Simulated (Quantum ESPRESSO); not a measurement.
# PbSe (Fm-3m): a volume series of phonon spectra, part 3 of 6

Which modes of PbSe drive its thermal expansion?

Experimental results on record:
- heat capacity C_P per formula unit 50 J/mol/K near room temperature (given in “The role of ionized impurity scattering on the thermoelectric performances of rock salt AgPbmSnSe2+m”, 2016, arxiv:1604.03822)

Quantum ESPRESSO 7.5; DFT LDA, scalar-relativistic, plane waves, GBRV ultrasoft pseudopotentials.

So far. Step 2 (A first coarse run): The start is under -2.3 GPa at this level and looks like an insulator or semiconductor on this mesh. Step 3 (Finding the static equilibrium): After the last step pw.x solved the final cell once more on a basis chosen for it, which moves the energy without moving the atoms.

**4. Ground state at this cell**

A tight ground state at this cell gives the energy of this member; its pressure is the stress at this cutoff, which can carry an offset from the finite basis.

The input, scf.in:

```
&control
   calculation = 'scf'
   prefix = 'x'
   outdir = './tmp'
   pseudo_dir = './pseudo'
   tprnfor = .true.
   tstress = .true.
/
&system
   ibrav = 0
   nat = 2
   ntyp = 2
   ecutwfc = 40.0
   ecutrho = 240.0
   occupations = 'smearing'
   smearing = 'gaussian'
   degauss = 0.002
/
&electrons
   conv_thr = 1.0d-12
   mixing_beta = 0.7
   electron_maxstep = 100
/
ATOMIC_SPECIES
 Pb    207.2000  Pb.upf
 Se     78.9710  Se.upf
CELL_PARAMETERS angstrom
     0.000000000    3.018090982    3.018090982
     3.018090982    0.000000000    3.018090982
     3.018090982    3.018090982    0.000000000
ATOMIC_POSITIONS crystal
 Pb     0.000000000   0.000000000   0.000000000
 Se     0.500000000   0.500000000   0.500000000
K_POINTS automatic
 10 10 10 0 0 0
```

Started as:

```console
$ OMP_NUM_THREADS=1 mpirun -n 8 pw.x -nk 8 -in scf.in > scf.out
```

The program printed:

```text
[banner, memory and clock lines left out]
Program PWSCF v.7.5

     Message from routine setup:
     using ibrav=0 with symmetry is DISCOURAGED, use correct ibrav instead

     G-vector sticks info

     bravais-lattice index     =            0
     lattice parameter (alat)  =       8.0658  a.u.
     unit-cell volume          =     371.0424 (a.u.)^3
     number of atoms/cell      =            2
     number of atomic types    =            2
     number of electrons       =        20.00
     number of Kohn-Sham states=           14
     kinetic-energy cutoff     =      40.0000  Ry
     charge density cutoff     =     240.0000  Ry
     scf convergence threshold =      1.0E-12
     mixing beta               =       0.7000
     number of iterations used =            8  plain     mixing
     Exchange-correlation= SLA  PZ   NOGX NOGC
                           (   1   1   0   0   0   0   0)

     celldm(1)=   8.065777  celldm(2)=   0.000000  celldm(3)=   0.000000
     celldm(4)=   0.000000  celldm(5)=   0.000000  celldm(6)=   0.000000

     crystal axes: (cart. coord. in units of alat)
               a(1) = (   0.000000   0.707107   0.707107 )
               a(2) = (   0.707107   0.000000   0.707107 )
               a(3) = (   0.707107   0.707107   0.000000 )

     reciprocal axes: (cart. coord. in units 2 pi/alat)
               b(1) = ( -0.707107  0.707107  0.707107 )
               b(2) = (  0.707107 -0.707107  0.707107 )
               b(3) = (  0.707107  0.707107 -0.707107 )

     PseudoPot. # 1 for Pb read from file:
     ./pseudo/Pb.upf
     Pseudo is Ultrasoft + core correction, Zval = 14.0
     Using radial grid of  899 points,  6 beta functions with:
                l(1) =   0
                l(2) =   0
                l(3) =   1
                l(4) =   1
                l(5) =   2
                l(6) =   2
     Q(r) pseudized with  6 coefficients,  rinner =    1.000   1.000   1.000
                                                       1.000   1.000

     PseudoPot. # 2 for Se read from file:
     ./pseudo/Se.upf
     Pseudo is Ultrasoft + core correction, Zval =  6.0
     Using radial grid of  877 points,  6 beta functions with:
                l(1) =   0
                l(2) =   0
                l(3) =   1
                l(4) =   1
                l(5) =   2
                l(6) =   2
     Q(r) pseudized with  8 coefficients,  rinner =    1.300   1.300   1.300
                                                       1.300   1.300

     atomic species   valence    mass     pseudopotential
     Pb               14.00   207.20000     Pb( 1.00)
     Se                6.00    78.97100     Se( 1.00)

     48 Sym. Ops., with inversion, found

   Cartesian axes

     site n.     atom                  positions (alat units)
         1        Pb     tau(   1) = (   0.0000000   0.0000000   0.0000000  )
         2        Se     tau(   2) = (   0.7071068   0.7071068   0.7071068  )

     number of k points=    47  Gaussian smearing, width (Ry)=  0.0020
                       cart. coord. in units 2pi/alat
        k(    1) = (   0.0000000   0.0000000   0.0000000), wk =   0.0020000
        k(    2) = (   0.0707107   0.0707107  -0.0707107), wk =   0.0160000
        k(    3) = (   0.1414214   0.1414214  -0.1414214), wk =   0.0160000
        k(    4) = (   0.2121320   0.2121320  -0.2121320), wk =   0.0160000
        k(    5) = (   0.2828427   0.2828427  -0.2828427), wk =   0.0160000
        k(    6) = (  -0.3535534  -0.3535534   0.3535534), wk =   0.0080000
        k(    7) = (   0.1414214  -0.0000000   0.0000000), wk =   0.0120000
        k(    8) = (   0.2121320   0.0707107  -0.0707107), wk =   0.0480000
        k(    9) = (   0.2828427   0.1414214  -0.1414214), wk =   0.0480000
        k(   10) = (   0.3535534   0.2121320  -0.2121320), wk =   0.0480000
        k(   11) = (  -0.2828427  -0.4242641   0.4242641), wk =   0.0480000
        k(   12) = (  -0.2121320  -0.3535534   0.3535534), wk =   0.0480000
        k(   13) = (  -0.1414214  -0.2828427   0.2828427), wk =   0.0480000
        k(   14) = (  -0.0707107  -0.2121320   0.2121320), wk =   0.0480000
        k(   15) = (   0.0000000  -0.1414214   0.1414214), wk =   0.0240000
        k(   16) = (   0.2828427  -0.0000000   0.0000000), wk =   0.0120000
[...]
k(   40) = (   0.0000000  -0.2828427   0.4242641), wk =   0.0480000
        k(   41) = (  -0.1414214  -0.5656854   0.7071068), wk =   0.0480000
        k(   42) = (  -0.0707107  -0.4949747   0.6363961), wk =   0.0960000
        k(   43) = (   0.0000000  -0.4242641   0.5656854), wk =   0.0480000
        k(   44) = (  -0.7071068   0.1414214   0.0000000), wk =   0.0240000
        k(   45) = (  -0.1414214  -0.4242641   0.7071068), wk =   0.0480000
        k(   46) = (  -0.0707107  -0.3535534   0.6363961), wk =   0.0480000
        k(   47) = (  -0.7071068   0.2828427   0.0000000), wk =   0.0240000

     Dense  grid:    23289 G-vectors     FFT dimensions: (  40,  40,  40)

     Smooth grid:    12627 G-vectors     FFT dimensions: (  36,  36,  36)

     Check: negative core charge=   -0.000003

     Initial potential from superposition of free atoms

     starting charge      19.9981, renormalised to      20.0000

     negative rho (up, down):  1.676E-02 0.000E+00
     Starting wfcs are   13 randomized atomic wfcs +    1 random wfcs

     per-process dynamical memory:    27.5 Mb

     Self-consistent Calculation

     iteration #  1     ecut=    40.00 Ry     beta= 0.70
     Davidson diagonalization with overlap
     ethr =  1.00E-02,  avg # of iterations =  3.7

     Threshold (ethr) on eigenvalues was too large:
     Diagonalizing with lowered threshold

     Davidson diagonalization with overlap
     ethr =  3.20E-04,  avg # of iterations =  1.2

     negative rho (up, down):  1.582E-02 0.000E+00

     total energy              =    -207.26880528 Ry
     estimated scf accuracy    <       0.06278478 Ry

     iteration #  2     ecut=    40.00 Ry     beta= 0.70
     Davidson diagonalization with overlap
     ethr =  3.14E-04,  avg # of iterations =  2.2

     negative rho (up, down):  1.628E-02 0.000E+00

     total energy              =    -207.28486560 Ry
     estimated scf accuracy    <       0.04351582 Ry

     iteration #  3     ecut=    40.00 Ry     beta= 0.70
     Davidson diagonalization with overlap
     ethr =  2.18E-04,  avg # of iterations =  2.0

     negative rho (up, down):  1.622E-02 0.000E+00

     total energy              =    -207.29455125 Ry
     estimated scf accuracy    <       0.00031308 Ry

     iteration #  4     ecut=    40.00 Ry     beta= 0.70
[...]
-8.3016  -8.3016  -8.2988  -8.2988  -8.2988  -5.4944   2.1238   6.4545
     6.4545   6.4545  13.1907  13.1907  13.1907  14.9218

          k = 0.0707 0.0707-0.0707 (  1570 PWs)   bands (ev):

    -8.3042  -8.3042  -8.2984  -8.2953  -8.2953  -5.4121   1.8306   6.4837
     6.4837   6.6631  12.3925  12.6984  12.6984  14.7431

          k = 0.1414 0.1414-0.1414 (  1576 PWs)   bands (ev):

    -8.3117  -8.3117  -8.2975  -8.2854  -8.2854  -5.1765   1.1300   6.5708
     6.5708   7.1200  11.1267  11.7656  11.7656  14.7174

          k = 0.2121 0.2121-0.2121 (  1585 PWs)   bands (ev):

    -8.3210  -8.3210  -8.2968  -8.2730  -8.2730  -4.8307   0.3147   6.7059
     6.7059   7.5993  10.0267  10.8832  10.8832  15.1975

          k = 0.2828 0.2828-0.2828 (  1586 PWs)   bands (ev):

    -8.3286  -8.3286  -8.2965  -8.2630  -8.2630  -4.4796  -0.3638   6.8484
     6.8484   8.0485   9.1747  10.2535  10.2535  15.8223

          k =-0.3536-0.3536 0.3536 (  1568 PWs)   bands (ev):

    -8.3314  -8.3314  -8.2964  -8.2591  -8.2591  -4.3176  -0.6417   6.9145
     6.9145   8.5197   8.5614  10.0196  10.0196  15.8252

          k = 0.1414-0.0000 0.0000 (  1571 PWs)   bands (ev):

    -8.3095  -8.3009  -8.2994  -8.2938  -8.2938  -5.3834   1.7753   6.2968
     6.2968   7.0624  11.5813  13.0492  13.0492  14.1609

          k = 0.2121 0.0707-0.0707 (  1575 PWs)   bands (ev):

    -8.3201  -8.3023  -8.3013  -8.2876  -8.2842  -5.1957   1.2914   6.1967
     6.2579   7.5134  10.5322  12.4451  12.6327  14.0779

          k = 0.2828 0.1414-0.1414 (  1584 PWs)   bands (ev):

    -8.3318  -8.3103  -8.2989  -8.2795  -8.2715  -4.8815   0.5793   6.2148
     6.3462   7.6874   9.8529  11.6178  11.8581  14.4266

          k = 0.3536 0.2121-0.2121 (  1590 PWs)   bands (ev):

    -8.3405  -8.3193  -8.2960  -8.2710  -8.2616  -4.5217  -0.1147   6.3594
     6.3841   7.5947   9.5886  11.0659  11.0868  15.2006

          k =-0.2828-0.4243 0.4243 (  1571 PWs)   bands (ev):

    -8.3429  -8.3260  -8.2941  -8.2648  -8.2582  -4.2802  -0.5295   6.2167
     6.6021   7.6804   9.3493  10.4907  10.9985  15.8241

          k =-0.2121-0.3536 0.3536 (  1585 PWs)   bands (ev):

    -8.3382  -8.3279  -8.2938  -8.2635  -8.2625  -4.3357  -0.4470   5.9759
     6.8543   7.9997   9.0999  10.1966  11.3294  15.8227

          k =-0.1414-0.2828 0.2828 (  1586 PWs)   bands (ev):

    -8.3279  -8.3245  -8.2950  -8.2727  -8.2679  -4.6416   0.0770   5.8444
     6.9761   8.0685   9.3217  10.3343  11.8451  15.4243

          k =-0.0707-0.2121 0.2121 (  1585 PWs)   bands (ev):

    -8.3174  -8.3160  -8.2969  -8.2846  -8.2766  -5.0001   0.7884   5.8896
     6.9037   7.6744  10.1847  10.9253  12.3823  14.9775

          k = 0.0000-0.1414 0.1414 (  1560 PWs)   bands (ev):

    -8.3097  -8.3068  -8.2985  -8.2931  -8.2869  -5.2772   1.4456   6.1252
     6.7086   7.1245  11.3365  11.8143  12.7936  14.8104

          k = 0.2828-0.0000 0.0000 (  1571 PWs)   bands (ev):

    -8.3397  -8.3066  -8.2937  -8.2807  -8.2807  -5.0560   1.1781   5.9049
     5.9049   7.4811  10.2694  13.0882  13.0882  13.2203

          k = 0.3536 0.0707-0.0707 (  1581 PWs)   bands (ev):

[...]
k = 0.4243 0.1414-0.1414 (  1590 PWs)   bands (ev):

[...]
k =-0.2121-0.4950 0.4950 (  1583 PWs)   bands (ev):

[...]
k =-0.1414-0.4243 0.4243 (  1572 PWs)   bands (ev):

[...]
k =-0.0707-0.3536 0.3536 (  1583 PWs)   bands (ev):

[...]
k = 0.0000-0.2828 0.2828 (  1580 PWs)   bands (ev):

[...]
k = 0.4243 0.0000-0.0000 (  1588 PWs)   bands (ev):

[...]
k = 0.4950 0.0707-0.0707 (  1592 PWs)   bands (ev):

[...]
k =-0.1414-0.5657 0.5657 (  1597 PWs)   bands (ev):

[...]
k =-0.0707-0.4950 0.4950 (  1587 PWs)   bands (ev):

[...]
k =-0.0000-0.4243 0.4243 (  1582 PWs)   bands (ev):

[...]
k = 0.5657-0.0000 0.0000 (  1596 PWs)   bands (ev):

[...]
k =-0.0707-0.6364 0.6364 (  1596 PWs)   bands (ev):

[...]
k = 0.0000-0.5657 0.5657 (  1596 PWs)   bands (ev):

[...]
k =-0.7071 0.0000 0.0000 (  1588 PWs)   bands (ev):

[...]
k = 0.2828 0.1414 0.0000 (  1583 PWs)   bands (ev):

[...]
k = 0.3536 0.2121-0.0707 (  1582 PWs)   bands (ev):

[...]
k =-0.2828-0.4243 0.5657 (  1587 PWs)   bands (ev):

[...]
k =-0.2121-0.3536 0.4950 (  1578 PWs)   bands (ev):

[...]
k = 0.4243 0.1414-0.0000 (  1587 PWs)   bands (ev):

[...]
k =-0.2121-0.4950 0.6364 (  1594 PWs)   bands (ev):

[...]
k =-0.1414-0.4243 0.5657 (  1585 PWs)   bands (ev):

[...]
k =-0.0707-0.3536 0.4950 (  1578 PWs)   bands (ev):

[...]
k = 0.0000-0.2828 0.4243 (  1590 PWs)   bands (ev):

    -8.3665  -8.3132  -8.2926  -8.2703  -8.2647  -4.3238   0.0498   4.7286
[...]
k =-0.1414-0.5657 0.7071 (  1587 PWs)   bands (ev):

    -8.4328  -8.3126  -8.2886  -8.2551  -8.2499  -4.0544   0.4958   4.0514
[...]
k =-0.0707-0.4950 0.6364 (  1592 PWs)   bands (ev):

    -8.4308  -8.3048  -8.2949  -8.2614  -8.2471  -3.9049   0.3014   3.6843
[...]
k = 0.0000-0.4243 0.5657 (  1590 PWs)   bands (ev):

    -8.4116  -8.3045  -8.2914  -8.2723  -8.2503  -3.9114   0.0585   3.8111
     4.9397   7.0686  10.6779  12.6783  13.6420  15.1807

          k =-0.7071 0.1414 0.0000 (  1594 PWs)   bands (ev):

    -8.4539  -8.3145  -8.2853  -8.2521  -8.2443  -3.8643   0.6346   3.2819
     4.7679   5.7279  12.2844  12.8561  14.3908  14.4942

          k =-0.1414-0.4243 0.7071 (  1586 PWs)   bands (ev):

    -8.4086  -8.3042  -8.2949  -8.2708  -8.2501  -3.9830   0.1099   4.3627
     4.4055   7.3308  10.4418  12.9772  13.1472  15.4150

          k =-0.0707-0.3536 0.6364 (  1588 PWs)   bands (ev):

    -8.4131  -8.3055  -8.2838  -8.2824  -8.2472  -3.8936   0.0962   4.1193
     4.2163   7.6374  10.1393  13.2126  13.3464  15.8174

          k =-0.7071 0.2828 0.0000 (  1598 PWs)   bands (ev):

    -8.4272  -8.2996  -8.2959  -8.2721  -8.2443  -3.8481   0.2667   3.6749
     4.2312   7.2384  10.7417  13.0061  13.7810  15.4969

     the Fermi energy is     8.5406 ev

!    total energy              =    -207.29465678 Ry
     estimated scf accuracy    <          3.4E-13 Ry
     smearing contrib. (-TS)   =      -0.00000503 Ry
     internal energy E=F+TS    =    -207.29465175 Ry

     The total energy is F=E-TS. E is the sum of the following terms:
     one-electron contribution =     -37.48422014 Ry
     hartree contribution      =      31.92664854 Ry
     xc contribution           =     -92.43642659 Ry
     ewald contribution        =    -109.30065357 Ry

     convergence has been achieved in  15 iterations

     negative rho (up, down):  1.643E-02 0.000E+00

     Forces acting on atoms (cartesian axes, Ry/au):

     atom    1 type  1   force =    -0.00000000   -0.00000000    0.00000000
     atom    2 type  2   force =     0.00000000    0.00000000   -0.00000000

     Total force =     0.000000     Total SCF correction =     0.000000

     Computing stress (Cartesian axis) and pressure

     negative rho (up, down):  1.643E-02 0.000E+00
          total   stress  (Ry/bohr**3)                   (kbar)     P=        0.10
   0.00000067  -0.00000000  -0.00000000            0.10       -0.00       -0.00
  -0.00000000   0.00000067  -0.00000000           -0.00        0.10       -0.00
  -0.00000000  -0.00000000   0.00000067           -0.00       -0.00        0.10

     XML data file, charge density, pseudopotentials, collected wavefunctions
```

The job ended after 6.7 s (8 MPI ranks of Arm Neoverse V1, shared host; 53 s of CPU time).

On a basis chosen for the relaxed cell the pressure is 0.01 GPa, small enough for phonons.

(Continued in part 4 of 6.)

[Logs are printed without paths, hosts, clocks, repeated set-up lines and the standing remarks that a program may print on its own settings, such as how far it seeks lower states.]

[Hosts, paths, dates, database ids (printed as entryN), source tags and the programs' standing remarks are cut or masked in the printed files.]

[A step with changed settings may run another functional than the one named; its input shows which.]

[Of the runs on displaced cells, only some may be shown.]
